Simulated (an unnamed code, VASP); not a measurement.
# SiO2: VASP and the unnamed code over several settings

```
Si O
1.0
     4.91656    0.00000    0.00000
    -2.45828    4.25786    0.00000
     0.00000    0.00000    5.43163
Si O
3 6
Direct
  0.46880 0.00000 0.66667
  0.53120 0.53120 0.00000
  0.00000 0.46880 0.33333
  0.73144 0.14454 0.45218
  0.85546 0.58690 0.11885
  0.41310 0.26856 0.78551
  0.26856 0.41310 0.21449
  0.58690 0.85546 0.88115
  0.14454 0.73144 0.54782
```

The cell comes from a database or a generator and needn't be the stable form of this composition.

Single points on this cell with VASP 6.6.1 and the unnamed code. Each row is one pair of runs. Alike in all rows: spin: off; k mesh: 6 × 6 × 5; smearing: fermi-dirac, width 0.05 eV; VASP's potentials, cutoff: VASP PAW PBE potentials, release 64 (Si, O), 520 eV.

| level | unnamed code's potentials, cutoff | gap on the k mesh at the Fermi level (eV), VASP | gap on the k mesh at the Fermi level (eV), the unnamed code | least direct gap on the mesh (eV), VASP | least direct gap on the mesh (eV), the unnamed code | pressure (GPa), VASP | pressure (GPa), the unnamed code |
| --- | --- | --- | --- | --- | --- | --- | --- |
| PBE | unnamed-code PAW, 420 eV | 5.95 | 5.95 | 6.25 | 6.25 | 5.7 | 5.6 |
| PBE | unnamed-code PAW earlier set, 900 eV | 5.95 | ? | 6.25 | ? | 5.7 | ? |
| PBE | JTH PAW, 1380 eV | 5.95 | 5.93 | 6.25 | 6.24 | 5.7 | 3.7 |
| PBE | SPMS NC, 1034 eV | 5.95 | 5.99 | 6.25 | 6.29 | 5.7 | 5.0 |
| PBE | PseudoDojo standard (PBE files), 1143 eV | 5.95 | 5.99 | 6.25 | 6.29 | 5.7 | 5.0 |
| PBE | PseudoDojo stringent (PBE files), 1252 eV | 5.95 | 5.98 | 6.25 | 6.28 | 5.7 | 5.3 |
| PBE | unnamed-code NC, 1240 eV | 5.95 | 5.96 | 6.25 | 6.26 | 5.7 | 5.7 |

Fill in what the unnamed code gave in row 2.

gap on the k mesh at the Fermi level (eV): 5.95; least direct gap on the mesh (eV): 6.26; pressure (GPa): 5.5.

Caveats: an odd mesh through Γ misses points on the zone boundary, where band edges often lie (VASP); odd divisions of the mesh miss points on the zone boundary, where band edges often lie, so the gap on the mesh can be too wide (unnamed code); the pressure holds a Pulay correction of +0.6 GPa for the finite cutoff (unnamed code); the pressure holds a Pulay correction of +0.4 GPa for the finite cutoff (unnamed code).

Wall times: PBE single point in the unnamed code (7 runs), 3.1 to 20 s each on 4 threads. They ran on various Arm Neoverse and Intel Xeon processors. Each time covers all that its run computed. The hosts were shared with other jobs. The unnamed code was a development build.
